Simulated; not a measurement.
# How much do the gradients of CsCa2Ta3O10 depend on the method?

Cell: a Materials Project structure (computed, not necessarily an observed phase), atoms as given.

Space group P4/mmm (No. 123); a = 3.9506, c = 15.5136 Å.

```csv
site,Wyckoff,site symmetry,x,y,z
Cs,1d,4/mmm,0.5000,0.5000,0.5000
Ca,2h,4mm,0.5000,0.5000,0.8519
Ta4,1a,4/mmm,0.0000,0.0000,0.0000
Ta5,2g,4mm,0.0000,0.0000,0.2754
O7,2g,4mm,0.0000,0.0000,0.6086
O9,4i,2mm.,0.5000,0.0000,0.7512
O13,2f,mmm.,0.0000,0.5000,0.0000
O15,2g,4mm,0.0000,0.0000,0.1270
```

One atom of each set is listed.

First run. Level of theory: DFT, PBE, plane waves and PAW, scalar-relativistic, 420 eV cutoff, Γ-centred 5×5×2 k-points, Fermi–Dirac smearing 0.02 eV.

```json
{"site": "Cs", "V_zz (10²¹ V/m²)": "0.82", "η": "0.00"}
{"site": "Ca", "V_zz (10²¹ V/m²)": "1.04", "η": "0.00"}
{"site": "Ta4", "V_zz (10²¹ V/m²)": "-11.03", "η": "0.00"}
{"site": "Ta5", "V_zz (10²¹ V/m²)": "-10.96", "η": "0.00"}
{"site": "O7", "V_zz (10²¹ V/m²)": "-3.98", "η": "0.00"}
{"site": "O9", "V_zz (10²¹ V/m²)": "-3.28", "η": "0.96"}
{"site": "O13", "V_zz (10²¹ V/m²)": "-1.12", "η": "0.34"}
{"site": "O15", "V_zz (10²¹ V/m²)": "-0.093", "η": "0.00"}
```

Second run. The same atoms and settings, except that spin–orbit coupling is included (fully relativistic PAW files).

(1) What does the second run give?

Answers

(1) 

```json
{"site": "Cs", "V_zz": "0.82", "η": "0.00", "change of V_zz": "0.00"}
{"site": "Ca", "V_zz": "1.04", "η": "0.00", "change of V_zz": "0.00"}
{"site": "Ta4", "V_zz": "-11.29", "η": "0.00", "change of V_zz": "-0.26"}
{"site": "Ta5", "V_zz": "-11.59", "η": "0.00", "change of V_zz": "-0.63"}
{"site": "O7", "V_zz": "-3.95", "η": "0.00", "change of V_zz": "+0.03"}
{"site": "O9", "V_zz": "-3.31", "η": "0.98", "change of V_zz": "-0.03"}
{"site": "O13", "V_zz": "-1.15", "η": "0.42", "change of V_zz": "-0.03"}
{"site": "O15", "V_zz": "-0.016", "η": "0.00", "change of V_zz": "+0.08"}
```

The largest change of V_zz is on Ta5, from -10.96 to -11.59. In per cent, |V_zz| changes by 0 on Cs, 0 on Ca, +2 to +6 on Ta, -1 to +3 on O (all sites that start above 0.5).

With these PAW files V_zz is typically within 2 to 3 % of all-electron values, but misses above 10 % occur on Ta.
For the first run: The largest force is 0.3 eV/Å, so the atoms aren't at the calculated equilibrium and relaxing them would move these values.
For the second run: The largest force is 0.4 eV/Å, so the atoms aren't at the calculated equilibrium and relaxing them would move these values.

Timing: of two timed runs behind this (inputs of 16 atoms), the shorter took 28 s of wall time and the longer 4.4 min, on one thread of Arm Neoverse V1. Launch command: `dft run input.yaml --threads 1 --pin off --max-ram 2560MiB --backend cpu --events-out ev --progress --plain --runs-dir out`. The hosts were shared, and the program was a development build.
